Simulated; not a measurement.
# VS2 (P-3m1): equation of state

Aim: energy against volume of VS2 in PBE, for its equilibrium volume and stiffness.

Everything below comes from runs of the program. Logs are shortened: lines on timing, memory, paths and dates and some standing lists are left out, and cuts for length are marked.

## 1. Starting point

Symmetry: P-3m1, No. 164, trigonal system. Conventional cell: a = 3.270 Å, b = 3.270 Å, c = 5.933 Å, α = 90.00°, β = 90.00°, γ = 120.00°. V (site symmetry -3m) is surrounded by 6 S at 2.36 Å. Around S (site symmetry 3m) lie 3 V at 2.36 Å.

The cell is a database's computed one.

## 2. Single point, PBE, collinear spin, ferromagnetic start, 17.21 Å³/atom (volume scaled by 0.94)

input.yaml reads:

```yaml
crystal:
  lattice:
    - [3.202918637, 0.0, 0.0]
    - [-1.6014593186, 2.7738089059, 0.0]
    - [0.0, 0.0, 5.8119546879]
  atoms:
    - { symbol: V, position: [0.0, 0.0, 0.0], spin: 2.0 }
    - { symbol: S, position: [0.3333333333, 0.6666666667, 0.23937667] }
    - { symbol: S, position: [0.6666666667, 0.3333333333, 0.76062333] }
hamiltonian:
  xc: pbe
  pseudopotentials: { kind: paw }
magnetization:
  spin_polarized: true
kpoints:
  mp_grid: { grid: [9, 9, 5] }
scf:
  occupations: { method: fermi_dirac, width: 0.05 }
output:
  forces: true
  stress: true
  eigenvalues: true
```

Potentials or basis: built-in PAW.

Run with:

```bash
dft run input.yaml --threads 2 --pin off --max-ram 5120MiB --backend cpu --events-out ev --progress --plain --runs-dir out
```

Standard output:

```text
Warning: RAYON_NUM_THREADS=2 ignored (pool sized by the plan → 2); use --threads N
Engine: dft, aarch64-unknown-linux-gnu
Pseudopotentials: kind: paw
Pseudopotential: V, paw, valence charge 13, recommended cutoff 420 eV (normal), V.paw
Pseudopotential: S, paw, valence charge 6, recommended cutoff 420 eV (normal), S.paw
Functional definition: PBE
  parameter kappa = 0.804
  parameter beta = 0.06672455060314922
  exchange = pbe_x(kappa = kappa, mu = beta*pi^2/3)
  correlation = pbe_c(beta = beta)
Crystal: 3 atoms, lattice volume = 51.635 Å³
Basis set: ecut = 420 eV, 1027 PW (Γ), exchange–correlation on 48×48×80 points (8 copies of the dense FFT grid, shifted against one another)
Bands: 18, of which v1, the nominal top of the filled ones, is band 13 counted from 1 (12 counted from 0)
Symmetry: 12 space group operations
Space group: P-3m1 (ITA 164), of the structure as read, at distance tolerance 3.7e-5 Å
Magnetic group: BNS 164.85 (UNI 1315), of the structure as read, at distance tolerance 3.7e-5 Å
k-points: 50 of 405
Non-local potential: V, projectors of the file, l = 0: 3, l = 1: 2, l = 2: 3, l = 3: 1
Non-local potential: S, projectors of the file, l = 0: 2, l = 1: 2, l = 2: 2
PAW form: soft (Blöchl's): semilocal exchange-correlation on the pseudo side does not see the compensation charge
PAW one-centre angular grid: V, 590 points (default); XC on 64 Gauss nodes
PAW one-centre angular grid: S, 110 points (default); XC on 64 Gauss nodes
Initial density: superposition of atomic densities (chi_scale 0.1, normalization cell, long waves kept (reshape's long-wave potential 0.04 eV rms))
Starting moments: Σ|m| = 2 μB on 1 of 3 sites
Initial wavefunctions: pseudopotential atomic-orbital guess
Functional: x = pbe(κ = 0.804, μ = 0.2195149727645171), c = pbe(β = 0.06672455060314922)
SCF iter   1: F=—  HF=-4720.164319 eV  |F-HF|=—  |Δ(HF+E_count)|=         —  Δρ=7.13e-2 (↑7.13e-2 ↓4.27e-2)  dr2=2.39e0  dr2_m=1.25e0  M=0.591 μB ∫|m|=0.723 μB  β_m=0.30  ethr=3.10e-3  ⟨swp⟩=5.8  Hψ=9311  notcnv=0
Mixer restart at iter 1: flushing history
preconditioner: auto → Kerker (q_TF=auto, 2.418 Å⁻¹)  [metal: Δε(μ)=0.017 eV  Ē_g=8.849 eV  σ=0.050 eV  W_gap=0.09  n_scr=10 (ndim 8)  ℏωp=21.3 eV  f_vac=0.000  D(μ)=1.67/eV (n_scr^D=10)]
spin=Collinear: Kerker preconditioning applied to the charge; magnetization (m = ρ↑ − ρ↓) channel mixes plain (no charge-response kernel on spin).
SCF iter   2: F=—  HF=-4719.260749 eV  |F-HF|=—  |Δ(HF+E_count)|=   9.04e-1  Δρ=3.84e-2 (↑3.84e-2 ↓3.47e-2)  dr2=1.52e0  dr2_m=5.02e-1  M=0.669 μB ∫|m|=0.811 μB  β_m=0.52  ethr=3.10e-3  ⟨swp⟩=2.2  Hψ=3343  notcnv=0  defer=5
SCF iter   3: F=—  HF=-4719.157032 eV  |F-HF|=—  |Δ(HF+E_count)|=   1.04e-1  Δρ=1.73e-2 (↑8.93e-3 ↓1.73e-2)  dr2=8.50e-1  dr2_m=4.95e-2  M=0.648 μB ∫|m|=0.806 μB  β_m=0.76  ethr=3.10e-3  ⟨swp⟩=2.4  Hψ=2984  notcnv=0  defer=6
SCF iter   4: F=—  HF=-4718.988635 eV  |F-HF|=—  |Δ(HF+E_count)|=   1.68e-1  Δρ=6.50e-3 (↑6.50e-3 ↓4.60e-3)  dr2=7.99e-2  dr2_m=9.96e-4  M=0.528 μB ∫|m|=0.650 μB  β_m=0.88  ethr=3.10e-3  ⟨swp⟩=2.8  Hψ=3157  notcnv=0  defer=5
SCF iter   5: F=—  HF=-4719.050505 eV  |F-HF|=—  |Δ(HF+E_count)|=   6.19e-2  Δρ=3.85e-3 (↑3.85e-3 ↓2.10e-3)  dr2=2.31e-2  dr2_m=7.48e-4  M=0.520 μB ∫|m|=0.630 μB  β_m=0.94  ethr=3.19e-4  ⟨swp⟩=2.5  Hψ=3659  notcnv=0  defer=1
SCF iter   6: F=—  HF=-4719.055657 eV  |F-HF|=—  |Δ(HF+E_count)|=   5.15e-3  Δρ=1.06e-3 (↑6.42e-4 ↓1.06e-3)  dr2=3.02e-3  dr2_m=3.67e-5  M=0.515 μB ∫|m|=0.621 μB  β_m=0.97  ethr=9.25e-5  ⟨swp⟩=2.4  Hψ=3260  notcnv=0  defer=1
SCF iter   7: F=—  HF=-4719.056472 eV  |F-HF|=—  |Δ(HF+E_count)|=   8.15e-4  Δρ=2.12e-4 (↑2.12e-4 ↓1.55e-4)  dr2=7.12e-5  dr2_m=4.83e-6  M=0.501 μB ∫|m|=0.602 μB  β_m=0.98  ethr=1.21e-5  ⟨swp⟩=2.0  Hψ=2918  notcnv=0  defer=1
SCF iter   8: F=—  HF=-4719.056569 eV  |F-HF|=—  |Δ(HF+E_count)|=   9.72e-5  Δρ=9.44e-5 (↑9.44e-5 ↓5.15e-5)  dr2=5.54e-6  dr2_m=1.70e-6  M=0.499 μB ∫|m|=0.598 μB  β_m=0.99  ethr=2.85e-7  ⟨swp⟩=2.0  Hψ=2582  notcnv=0  defer=1
SCF iter   9: F=—  HF=-4719.056576 eV  |F-HF|=—  |Δ(HF+E_count)|=   7.09e-6  Δρ=2.77e-5 (↑2.77e-5 ↓1.35e-5)  dr2=5.00e-7  dr2_m=1.57e-7  M=0.498 μB ∫|m|=0.597 μB  β_m=1.00  ethr=2.22e-8  ⟨swp⟩=2.0  Hψ=2624  notcnv=0  defer=1
SCF iter  10: F=—  HF=-4719.056577 eV  |F-HF|=—  |Δ(HF+E_count)|=   3.72e-7  Δρ=2.03e-5 (↑2.03e-5 ↓4.18e-6)  dr2=3.45e-7  dr2_m=5.18e-8  M=0.497 μB ∫|m|=0.596 μB  β_m=1.00  ethr=2.00e-9  ⟨swp⟩=2.1  Hψ=2517  notcnv=0  defer=1
SCF iter  11: F=—  HF=-4719.056577 eV  |F-HF|=—  |Δ(HF+E_count)|=   8.16e-9  Δρ=4.82e-6 (↑4.82e-6 ↓2.41e-6)  dr2=8.74e-9  dr2_m=5.54e-9  M=0.497 μB ∫|m|=0.596 μB  β_m=1.00  ethr=1.38e-9  ⟨swp⟩=2.5  Hψ=2614  notcnv=0  defer=1
SCF iter  12: F=—  HF=-4719.056577 eV  |F-HF|=—  |Δ(HF+E_count)|=   4.05e-9  Δρ=2.26e-6 (↑2.26e-6 ↓7.00e-7)  dr2=5.26e-9  dr2_m=3.82e-10  M=0.497 μB ∫|m|=0.596 μB  β_m=1.00  ethr=3.49e-11  ⟨swp⟩=2.1  Hψ=2690  notcnv=0  defer=1
SCF iter  13: F=-4719.056577 eV  HF=-4719.056577 eV  |F-HF|=0.00e0  |Δ(HF+E_count)|=  4.46e-10  Δρ=2.59e-7 (↑2.59e-7 ↓2.08e-7)  dr2=1.28e-10  dr2_m=1.02e-11  M=0.497 μB ∫|m|=0.596 μB  ethr=2.10e-11  ⟨swp⟩=1.5  Hψ=5386  notcnv=0
SCF 1 converged in 13 iterations: F = -4719.056577 eV  dr2 = 1.28e-10
SCF converged after 13 iterations
Magnetization: 0.4971 μB (12.7486 up, 12.2514 down)
Absolute magnetization: 0.5955 μB (∫|ρ↑−ρ↓|, with the PAW one-centre terms)
Spin contamination: 0.0099 ħ² per cell (⟨S²⟩ above its minimum at these occupations)
Per-site moments (μB) at R_I (Å): [(0.42069686148774127, 0.954572508594986), (-0.010176682051440891, 0.9545725085949862), (-0.010176682051440865, 0.954572508594986)]
Free energy (F): -4719.056577 eV
Harris-Foulkes:  -4719.056577 eV  (|F-HF|=0.00e0)
Internal energy: -4719.041265 eV  (E = F + TS)
E sigma→0 (E₀):  -4719.048921 eV
Entropy (-TS):   -0.015311 eV (-5.104 meV/atom)
Fermi energy:    9.167612 eV
--- Per-component energies (eV) ---
  E_band       = -226.386335
  E_kinetic    = 552.407064
  E_local      = -2053.343552  (includes V_loc(G=0)·N_el)
  E_nonlocal   = 10.158999
  E_hartree    = 906.324833
  E_xc         = -325.880322
  E_vxc        = -341.899049  (∫ρ·V_xc dr)
  E_paw        = -2312.589732  (= ΣΔE_a)
  E_vpaw       = -206.360104  (= ΣTr[D̂ρ^β])
  E_aug_tail   = 0.000264  (compensation charges beyond the density's cutoff)
  E_ewald      = -1496.118819
  E_smearing   = -0.015311  (= −TS)
  E_closure    = 0.000000  (closes the sum)
  Σ components = -4719.056577   (vs F -4719.056577, Δ=0.00e0)
--- Forces (eV/Å), atoms counted from 1 ---
  atom   1  V      0.00000000     0.00000000     0.00000000
  atom   2  S      0.00000000     0.00000000     0.98469175
  atom   3  S     -0.00000000    -0.00000000    -0.98469175
  max |Σ_I F_I| component: 1.11e-16 eV/Å
--- Stress (GPa, compression-positive) ---
        3.791777      -0.000000      -0.000000
       -0.000000       3.791777       0.000000
       -0.000000       0.000000       9.987106
  P = ⅓ Tr σ = 5.8569 GPa (58.569 kbar)
--- Band table (eV; the first three rows and the last of 100) ---
  k-point 0 ↑: bands = ["-55.8661", "-29.7015", "-29.7015", "-29.6443", "-5.6204", "-3.8092", "2.9250", "5.8387", "5.8387", "8.5051", "8.6505", "8.6505", "9.0111", "9.4377", "9.4377", "12.5385", "12.5385", "15.6919"]
  k-point 1 ↑: bands = ["-55.8662", "-29.7015", "-29.7015", "-29.6443", "-5.5454", "-3.9549", "3.2671", "5.8449", "5.8449", "7.5930", "8.6476", "8.6476", "9.3998", "9.3998", "9.5063", "12.6062", "12.6062", "15.6921"]
  k-point 2 ↑: bands = ["-55.8662", "-29.7015", "-29.7015", "-29.6443", "-5.3925", "-4.2150", "4.0171", "5.8550", "5.8550", "6.4457", "8.6430", "8.6430", "9.3404", "9.3404", "9.7910", "12.7157", "12.7157", "15.7941"]
  k-point 49 ↓: bands = ["-55.3750", "-29.3494", "-29.3494", "-29.1087", "-3.1599", "-3.1599", "4.0129", "4.0129", "4.4352", "5.6076", "6.3429", "6.3429", "10.0620", "10.2656", "10.2656", "12.3770", "12.3770", "16.9700"]
```

Run time: 4 s. Hardware: 2 threads of Arm Neoverse V1, shared host; peak memory 0.38 GiB.

Results:

```yaml
Free_energy: -4719.0566 eV
Pressure: 5.9 GPa
Largest_force: 0.985 eV/Å
Band_gap_on_the_k_mesh: none (metal or under the smearing width)
Net_moment: 0.50 μB per cell
Absolute_moment: 0.60 μB per cell
Site_moments: V +0.42; S -0.01 μB
```

Caveat: this functional lacks dispersion, which binds the layers, so the pressure and a relaxed spacing across them are unreliable.

## 3. Single point, PBE, collinear spin, ferromagnetic start, 17.58 Å³/atom (volume scaled by 0.96)

Edit input.yaml of step 2 so:

```diff
@@ -2,5 +2,5 @@
   lattice:
-    - [3.202918637, 0.0, 0.0]
-    - [-1.6014593186, 2.7738089059, 0.0]
-    - [0.0, 0.0, 5.8119546879]
+    - [3.2254751452, 0.0, 0.0]
+    - [-1.6127375727, 2.7933434151, 0.0]
+    - [0.0, 0.0, 5.8528852948]
   atoms:
```

Potentials or basis: built-in PAW.

Run with:

```bash
dft run input.yaml --threads 2 --pin off --max-ram 5120MiB --backend cpu --events-out ev --progress --plain --runs-dir out
```

It took 3.7 s on 2 threads of Arm Neoverse V1, shared host; peak memory 0.38 GiB.

The run converged. Its results:

```
Free energy            : -4719.0882 eV
Pressure               : 3.4 GPa
Largest force          : 0.692 eV/Å
Band gap on the k mesh : none (metal or under the smearing width)
Net moment             : 0.58 μB per cell
Absolute moment        : 0.71 μB per cell
Site moments           : V +0.50; S -0.02 μB
```

Caveat: this functional lacks dispersion, which binds the layers, so the pressure and a relaxed spacing across them are unreliable.

## 4. Single point, PBE, collinear spin, ferromagnetic start, 17.94 Å³/atom (volume scaled by 0.98)

Edit input.yaml of step 3 so:

```diff
@@ -2,5 +2,5 @@
   lattice:
-    - [3.2254751452, 0.0, 0.0]
-    - [-1.6127375727, 2.7933434151, 0.0]
-    - [0.0, 0.0, 5.8528852948]
+    - [3.2477205044, 0.0, 0.0]
+    - [-1.6238602522, 2.8126084612, 0.0]
+    - [0.0, 0.0, 5.8932512966]
   atoms:
@@ -22 +22,5 @@
   eigenvalues: true
+  write_density: true
+  write_potential: true
+  elf: true
+  volumetric_format: npy
```

Run with:

```bash
dft run input.yaml --threads 2 --pin off --max-ram 5120MiB --backend cpu --events-out ev --progress --plain --runs-dir out
```

It took 4.5 s on 2 threads of Arm Neoverse V1, shared host; peak memory 0.38 GiB.

Results (log left out):

```
Free energy            : -4719.1041 eV
Pressure               : 1.2 GPa
Largest force          : 0.417 eV/Å
Band gap on the k mesh : none (metal or under the smearing width)
Net moment             : 0.65 μB per cell
Absolute moment        : 0.82 μB per cell
Site moments           : V +0.58; S -0.03 μB
```

Caveat: this functional lacks dispersion, which binds the layers, so the pressure and a relaxed spacing across them are unreliable.

## 5. Single point, PBE, collinear spin, ferromagnetic start, 18.31 Å³/atom

Edit input.yaml of step 4 so:

```diff
@@ -2,5 +2,5 @@
   lattice:
-    - [3.2477205044, 0.0, 0.0]
-    - [-1.6238602522, 2.8126084612, 0.0]
-    - [0.0, 0.0, 5.8932512966]
+    - [3.2696652275, 0.0, 0.0]
+    - [-1.6348326138, 2.8316131489, 0.0]
+    - [0.0, 0.0, 5.93307177]
   atoms:
```

Run with:

```bash
dft run input.yaml --threads 2 --pin off --max-ram 5120MiB --backend cpu --events-out ev --progress --plain --runs-dir out
```

It took 4.5 s on 2 threads of Arm Neoverse V1, shared host; peak memory 0.39 GiB.

Results (log left out):

- Free energy: -4719.1057 eV
- Pressure: -0.7 GPa
- Largest force: 0.159 eV/Å
- Band gap on the k mesh: none (metal or under the smearing width)
- Net moment: 0.70 μB per cell
- Absolute moment: 0.91 μB per cell
- Site moments: V +0.65; S -0.03 μB

Caveat: this functional lacks dispersion, which binds the layers, so the pressure and a relaxed spacing across them are unreliable.

## 6. Single point, PBE, collinear spin, ferromagnetic start, 18.68 Å³/atom (volume scaled by 1.02)

Edit input.yaml of step 5 so:

```diff
@@ -2,5 +2,5 @@
   lattice:
-    - [3.2696652275, 0.0, 0.0]
-    - [-1.6348326138, 2.8316131489, 0.0]
-    - [0.0, 0.0, 5.93307177]
+    - [3.2913192707, 0.0, 0.0]
+    - [-1.6456596354, 2.8503661004, 0.0]
+    - [0.0, 0.0, 5.9723647811]
   atoms:
@@ -22,5 +22 @@
   eigenvalues: true
-  write_density: true
-  write_potential: true
-  elf: true
-  volumetric_format: npy
```

Potentials or basis: built-in PAW.

Run with:

```bash
dft run input.yaml --threads 2 --pin off --max-ram 5120MiB --backend cpu --events-out ev --progress --plain --runs-dir out
```

It took 3.6 s on 2 threads of Arm Neoverse V1, shared host; peak memory 0.38 GiB.

The run converged. Its results:

```yaml
Free_energy: -4719.0944 eV
Pressure: -2.5 GPa
Largest_force: 0.081 eV/Å
Band_gap_on_the_k_mesh: none (metal or under the smearing width)
Net_moment: 0.75 μB per cell
Absolute_moment: 1.00 μB per cell
Site_moments: V +0.70; S -0.04 μB
```

Caveat: this functional lacks dispersion, which binds the layers, so the pressure and a relaxed spacing across them are unreliable.

## 7. Single point, PBE, collinear spin, ferromagnetic start, 19.04 Å³/atom (volume scaled by 1.04)

Edit input.yaml of step 6 so:

```diff
@@ -2,5 +2,5 @@
   lattice:
-    - [3.2913192707, 0.0, 0.0]
-    - [-1.6456596354, 2.8503661004, 0.0]
-    - [0.0, 0.0, 5.9723647811]
+    - [3.3126920726, 0.0, 0.0]
+    - [-1.6563460363, 2.8688754898, 0.0]
+    - [0.0, 0.0, 6.0111474573]
   atoms:
```

Run with:

```bash
dft run input.yaml --threads 2 --pin off --max-ram 5120MiB --backend cpu --events-out ev --progress --plain --runs-dir out
```

It took 4.5 s on 2 threads of Arm Neoverse V1, shared host; peak memory 0.38 GiB.

Results (log left out):

| Quantity | Value |
| --- | --- |
| Free energy | -4719.0716 eV |
| Pressure | -4.1 GPa |
| Largest force | 0.306 eV/Å |
| Band gap on the k mesh | none (metal or under the smearing width) |
| Net moment | 0.78 μB per cell |
| Absolute moment | 1.08 μB per cell |
| Site moments | V +0.76; S -0.05 μB |

Caveat: this functional lacks dispersion, which binds the layers, so the pressure and a relaxed spacing across them are unreliable.

## 8. Single point, PBE, collinear spin, ferromagnetic start, 19.41 Å³/atom (volume scaled by 1.06)

Edit input.yaml of step 7 so:

```diff
@@ -2,5 +2,5 @@
   lattice:
-    - [3.3126920726, 0.0, 0.0]
-    - [-1.6563460363, 2.8688754898, 0.0]
-    - [0.0, 0.0, 6.0111474573]
+    - [3.333792591, 0.0, 0.0]
+    - [-1.6668962955, 2.8871490748, 0.0]
+    - [0.0, 0.0, 6.049436053]
   atoms:
```

Run with:

```bash
dft run input.yaml --threads 2 --pin off --max-ram 5120MiB --backend cpu --events-out ev --progress --plain --runs-dir out
```

It took 4.5 s on 2 threads of Arm Neoverse V1, shared host; peak memory 0.39 GiB.

It converged, with:

| Quantity | Value |
| --- | --- |
| Free energy | -4719.0383 eV |
| Pressure | -5.5 GPa |
| Largest force | 0.515 eV/Å |
| Band gap on the k mesh | none (metal or under the smearing width) |
| Net moment | 0.82 μB per cell |
| Absolute moment | 1.16 μB per cell |
| Site moments | V +0.82; S -0.06 μB |

Caveat: this functional lacks dispersion, which binds the layers, so the pressure and a relaxed spacing across them are unreliable.

## 9. Equation of state, PBE, collinear spin, ferromagnetic start

Potentials or basis: built-in PAW.

This step only gathers the single runs of the series.

What came out:

```
Equilibrium volume                        : 18.17 Å³/atom
Bulk modulus at fixed shape and positions : 97 GPa
Pressure derivative of the bulk modulus   : 4.1
```

Energy against volume, from the lowest point:
```csv
volume (Å³/atom),energy (meV/atom)
17.212,16.36
17.578,5.81
17.944,0.54
18.310,0.00
18.677,3.75
19.043,11.37
19.409,22.45
```

Caveat: the cell was scaled at fixed shape and fractional positions, which overstates the stiffness of a crystal with free parameters, most of all of layers and chains; this functional lacks dispersion, which binds the layers, so the pressure and a relaxed spacing across them are unreliable.
